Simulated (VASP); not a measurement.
# MgZnO2 (R-3m) in VASP: equation of state

Aim: energy against volume of MgZnO2 in PBE, for its equilibrium volume and stiffness.

Everything below comes from runs of VASP 6.6.1. Logs are shortened: lines on timing, memory, paths and dates and some standing lists are left out, and cuts for length are marked.

## (1) The structure

It takes space group R-3m (No. 166, trigonal). The conventional cell has a = 3.044 Å, b = 3.044 Å, c = 14.839 Å, α = 90.00°, β = 90.00°, γ = 120.00°. Around Zn (site symmetry -3m) lie 6 O at 2.17 Å. Around Mg (site symmetry -3m) lie 6 O at 2.12 Å. O (site symmetry 3m) has 3 Mg at 2.12 Å and 3 Zn at 2.17 Å as nearest neighbours.

The cell comes from a database or a generator and needn't be the stable form of this composition.

## (2) Equation of state, PBE, 9.33 Å³/atom (volume scaled by 0.94)

Contents of INCAR:

```
PREC     = Accurate       # precision mode
ENCUT    = 520            # plane-wave cutoff, eV
EDIFF    = 1E-7           # SCF threshold, eV
ISMEAR   = -1             # smearing method
SIGMA    = 0.05           # smearing width, eV
LREAL    = F              # projectors in reciprocal space
LASPH    = T              # aspherical terms in the spheres
NELM     = 60             # most SCF steps
ALGO     = Normal         # electronic algorithm
ISIF     = 2              # what is computed and relaxed
LWAVE    = F              # write WAVECAR
LCHARG   = F              # write CHGCAR
GGA      = PE             # functional
NBANDS   = 21             # bands
```

Contents of KPOINTS:

```
Automatic mesh
0
Gamma
  10 10 10
```

Contents of POSCAR:

```
MgZnO2
1.0
    1.4907478475      0.8606836710      4.8454933812
   -1.4907478475      0.8606836710      4.8454933812
    0.0000000000     -1.7213673421      4.8454933812
Zn Mg O
1 1 2
Direct
    0.5000000000      0.5000000000      0.5000000000
    0.0000000000      0.0000000000      0.0000000000
    0.7470870000      0.7470870000      0.7470870000
    0.2529130000      0.2529130000      0.2529130000
```

Potentials or basis: VASP PAW PBE potentials, release 64 (Zn, Mg, O).

Launch:

```
> cat potpaw_PBE.64/Zn/POTCAR potpaw_PBE.64/Mg/POTCAR potpaw_PBE.64/O/POTCAR > POTCAR
> mpirun -np 1 vasp_std > vasp.out
```

OUTCAR:

```text
PREC = Accurate
   ENCUT = 520
   EDIFF = 1E-7
   ISMEAR = -1
   LREAL = F
   LASPH = T
   NELM = 60
   ISIF = 2
   GGA = PE

 Found    116 irreducible k-points:

 Following reciprocal coordinates:
            Coordinates               Weight
  0.000000  0.000000  0.000000      1.000000
  0.100000  0.000000  0.000000      6.000000
  0.200000  0.000000  0.000000      6.000000
  0.300000  0.000000  0.000000      6.000000
  0.400000 -0.000000  0.000000      6.000000
  0.500000  0.000000  0.000000      3.000000
   k-points           NKPTS =    116   k-points in BZ     NKDIM =    116   number of bands    NBANDS=     21
   number of dos      NEDOS =    301   number of ions     NIONS =      4
   total plane-waves  NPLWV =  64000
   dimension x,y,z NGX =    40 NGY =   40 NGZ =   40
   dimension x,y,z NGXF=    80 NGYF=   80 NGZF=   80
   ions per type =               1   1   2
   NGX,Y,Z   is equivalent  to a cutoff of  12.93, 12.93, 12.93 a.u.
   NGXF,Y,Z  is equivalent  to a cutoff of  25.86, 25.86, 25.86 a.u.
 SYSTEM =  unknown system
   PREC   = accura    normal or accurate (medium, high low for compatibility)
   ISTART =      0    job   : 0-new  1-cont  2-samecut
   ICHARG =      2    charge: 1-file 2-atom 10-const
   ISPIN  =      1    spin polarized calculation?
   LNONCOLLINEAR =      F non collinear calculations
   LSORBIT =      F    spin-orbit coupling
   LASPH  =      T    aspherical Exc in radial PAW
   ENCUT  =  520.0 eV  38.22 Ry    6.18 a.u.   9.56  9.56  9.56*2*pi/ulx,y,z
   NELM   =     60;   NELMIN=  2; NELMDL= -5     # of ELM steps
   EDIFF  = 0.1E-06   stopping-criterion for ELM
   LREAL  =      F    real-space projection
   EDIFFG = 0.1E-05   stopping-criterion for IOM
   NSW    =      0    number of steps for IOM
   IBRION =     -1    ionic relax: 0-MD 1-quasi-New 2-CG
   NFREE  =      0    steps in history (QN), initial steepest desc. (CG)
   ISIF   =      2    stress and relaxation
   ISYM   =      2    0-nonsym 1-usesym 2-fastsym
   POTIM  = 0.5000    time-step for ionic-motion
   TEBEG  =    0.0;   TEEND  =   0.0 temperature during run
   PSTRESS=    0.0 pullay stress
   NELECT =      26.0000    total number of electrons
   NUPDOWN=      -1.0000    fix difference up-down
   EMIN   =  10.00;   EMAX   =-10.00  energy-range for DOS
   EFERMI =   0.00;   METHOD = LEGACY
   ISMEAR =    -1;   SIGMA  =   0.05  broadening in eV -4-tet -1-fermi 0-gaus
   EFERMI_NEDOS =   21; number of points for ismear=-14 and -15
   IALGO  =     38    algorithm
   IMIX   =      4    mixing-type and parameters
     AMIX     =   0.40;   BMIX     =  1.00
     AMIX_MAG =   1.60;   BMIX_MAG =  1.00
  volume/ion in A,a.u.               =       9.33        62.93
  Fermi-wavevector in a.u.,A,eV,Ry     =   1.451511  2.742958 28.665892  2.106884
  Thomas-Fermi vector in A             =   2.569000
   LORBIT       =      0    0 simple, 1 ext, 2 COOP (PROOUT), +10 PAW based schemes
   GGA     = PE    functional components
   LHFCALC =     F    Hartree Fock is set to
   AEXX    =    0.0000 exact exchange contribution
   IVDW    =     0    specifies the selected vdW correction
   LEPSILON=     F    determine dielectric tensor
   LRPA    =     F    only Hartree local field effects (RPA)
 non-spin polarized calculation
  energy-cutoff  :      520.00
  volume of cell :       37.30
 maximum number of plane-waves:      1033
 NGX is ok and might be reduce to    40
   NGX = 19   NGY = 19   NGZ = 19

 number of electron      25.9999996 magnetization

 Free energy of the ion-electron system (eV)
  ---------------------------------------------------
  ext. energy  EPLUGINS =         0.00000000
  ---------------------------------------------------
  free energy    TOTEN  =       -20.48426595 eV

  energy without entropy =      -20.48426595  energy(sigma->0) =      -20.48426595

 E-fermi :   4.1928     XC(G=0): -11.8351

 val. band max:        3.1938306310   @ k =   0.5000   0.5000   0.5000
 cond. band min:       5.9722655414   @ k =   0.0000   0.0000   0.0000
 fundamental gap:      2.7784349104
 Fermi energy:         4.1927761363

 k-point     1 :       0.0000    0.0000    0.0000
  band No.  band energies     occupation
      1     -14.9347      2.00000
      2     -13.5180      2.00000
      3      -3.2239      2.00000
      4      -1.6992      2.00000
      5      -1.6992      2.00000
      6      -0.9902      2.00000
[... 13 lines left out ...]
     20      19.8539      0.00000
     21      19.8572      0.00000

 k-point     2 :       0.1000    0.0000    0.0000
  band No.  band energies     occupation
      1     -14.8311      2.00000
      2     -13.4909      2.00000
      3      -3.0667      2.00000
      4      -1.7320      2.00000
      5      -1.6637      2.00000
      6      -1.0400      2.00000
[... 13 lines left out ...]
     20      19.9626      0.00000
     21      19.9893      0.00000

 k-point     3 :       0.2000    0.0000    0.0000
  band No.  band energies     occupation
      1     -14.5438      2.00000
      2     -13.4206      2.00000
      3      -2.6603      2.00000
      4      -1.7784      2.00000
      5      -1.5956      2.00000
      6      -1.2734      2.00000
[... 13 lines left out ...]
     20      19.5173      0.00000
     21      20.2292      0.00000

 k-point     4 :       0.3000    0.0000    0.0000
  band No.  band energies     occupation
      1     -14.1445      2.00000
      2     -13.3438      2.00000
      3      -2.2993      2.00000
      4      -1.8695      2.00000
      5      -1.5915      2.00000
      6      -1.5771      2.00000
[... 13 lines left out ...]
     20      18.1299      0.00000
     21      20.5406      0.00000

 k-point     5 :       0.4000   -0.0000    0.0000
  band No.  band energies     occupation
      1     -13.7456      2.00000
      2     -13.3244      2.00000
      3      -2.4765      2.00000
      4      -2.1311      2.00000
      5      -1.6453      2.00000
      6      -1.3357      2.00000
[... 13 lines left out ...]
     20      18.0352      0.00000
     21      20.3745      0.00000

 k-point     6 :       0.5000    0.0000    0.0000
  band No.  band energies     occupation
      1     -13.5025      2.00000
      2     -13.3984      2.00000
      3      -2.7141      2.00000
      4      -1.9969      2.00000
      5      -1.6734      2.00000
      6      -1.5312      2.00000
[... 13 lines left out ...]
     20      17.9755      0.00000
     21      20.3052      0.00000

 [... further k-points ...]
[... 5 lines left out ...]
  --------------------------------------------------------------------------------------
  -------------------------------------------------------------------------------------
  Total        2.4915659      2.4915659      2.4042265      0.0000000     -0.0000000      0.0000000
  in kB      107.0153206    107.0153206    103.2640000      0.0000000     -0.0000000      0.0000000
  external PRESSURE =     105.7648804 kB  Pullay stress =       0.0000000 kB

 VOLUME and BASIS-vectors are now :
 -----------------------------------------------------------------------------
  energy-cutoff  :      520.00
  volume of cell :       37.30
      direct lattice vectors                 reciprocal lattice vectors
     1.490747848  0.860683671  4.845493381     0.335402128  0.193644509  0.068792444
    -1.490747848  0.860683671  4.845493381    -0.335402128  0.193644509  0.068792444
     0.000000000 -1.721367342  4.845493381     0.000000000 -0.387289018  0.068792444

 POSITION                                       TOTAL-FORCE (eV/Angst)
 -----------------------------------------------------------------------------------
      0.00000     -0.00000      7.26824        -0.000000      0.000000      0.000000
      0.00000      0.00000      0.00000         0.000000     -0.000000      0.000000
      0.00000     -0.00000     10.86002         0.000000      0.000000     -0.048958
      0.00000     -0.00000      3.67646         0.000000     -0.000000      0.048958
 -----------------------------------------------------------------------------------
    total drift:                               -0.000000      0.000000     -0.000000

  FREE ENERGIE OF THE ION-ELECTRON SYSTEM (eV)
  ---------------------------------------------------
  free  energy   TOTEN  =       -20.4842659525 eV

  energy  without entropy=      -20.4842659524  energy(sigma->0) =      -20.48426595
```

It took 6.7 min on 1 thread of AMD EPYC 7R43 (Zen 3), shared host; peak memory 0.25 GiB.

Results:

```
Free energy            : -20.4843 eV
Pressure               : 10.6 GPa
Largest force          : 0.049 eV/Å
Band gap on the k mesh : 2.78 eV, indirect (least direct gap 3.13 eV)
```

## (3) Equation of state, PBE, 9.52 Å³/atom (volume scaled by 0.96)

Contents of INCAR:

```
PREC = Accurate
ENCUT = 520
EDIFF = 1E-7
ISMEAR = -1
SIGMA = 0.05
LREAL = F
LASPH = T
NELM = 100
ALGO = Normal
ISIF = 2
LWAVE = F
LCHARG = F
GGA = PE
NBANDS = 21
```

KPOINTS is that of step 2.

Contents of POSCAR:

```
MgZnO2
1.0
    1.5012464177      0.8667450233      4.8796176983
   -1.5012464177      0.8667450233      4.8796176983
    0.0000000000     -1.7334900467      4.8796176983
Zn Mg O
1 1 2
Direct
    0.5000000000      0.5000000000      0.5000000000
    0.0000000000      0.0000000000      0.0000000000
    0.7470870000      0.7470870000      0.7470870000
    0.2529130000      0.2529130000      0.2529130000
```

Potentials or basis: VASP PAW PBE potentials, release 64 (Zn, Mg, O).

Launch:

```
> cat potpaw_PBE.64/Zn/POTCAR potpaw_PBE.64/Mg/POTCAR potpaw_PBE.64/O/POTCAR > POTCAR
> mpirun -np 1 vasp_std > vasp.out
```

Wall time 4.9 min (1 thread of AMD EPYC 7R43 (Zen 3), shared host); peak memory 0.26 GiB.

It converged, with:

```
Free energy            : -20.5274 eV
Pressure               : 6.5 GPa
Largest force          : 0.025 eV/Å
Band gap on the k mesh : 2.64 eV, indirect (least direct gap 2.98 eV)
```

[end of part 1 of 2]
